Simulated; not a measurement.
# ScCuO2, a database entry at a rescaled volume

```
CELL_PARAMETERS angstrom
3.24765 0.00000 0.00000
-1.62383 2.81254 0.00000
0.00000 0.00000 11.51259
ATOMIC_POSITIONS crystal
Cu 0.33330 0.66670 0.25000
Cu 0.66660 0.33330 0.75000
Sc 0.00000 0.00000 0.00000
Sc 0.00000 0.00000 0.50000
O 0.33330 0.66670 0.08950
O 0.66660 0.33330 0.58950
O 0.33330 0.66670 0.41050
O 0.66670 0.33340 0.91050
```

Level: r2SCAN, with U = 6.18 eV and J = 0.44 eV on Cu d (all-electron-ortho-atomic projectors), collinear spin; 500 eV; 8×8×2 Γ-centred mesh; cold occupations (width 0.0212 eV); the program, fixed geometry.

The state carries no moments; the state need not be the lowest.

**Electronic structure.** The gap is 3.49 eV, indirect or between spins (the least direct gap found is 3.64 eV). A semilocal functional usually gives too small a gap.
**Contacts.** Cu–O at 1.85 Å: least valence density 0.81 e/Å³ and ELF 0.21 there. Sc–O at 2.14 Å: least valence density 0.46 e/Å³ and ELF 0.14 there. Both are smooth PAW fields, read partly inside the augmentation spheres.
**Stress.** The pressure is -3.5 GPa (compression positive), so with the atoms held at these fractions the cell would first shrink. The principal stresses -4.5, -4.5, -1.6 GPa differ, so its shape would change too.
**Charges.** Bader charges in e: Sc +2.11, Cu +0.56, O -1.33. In the mean Sc gives up most and O takes most.

Origin: a database entry at a rescaled volume. Caveats: the input typed no starting moments.

Timing: the run behind this (8 atoms in its input) took 2 min of wall time on one thread (processor not recorded). The program was a development build.
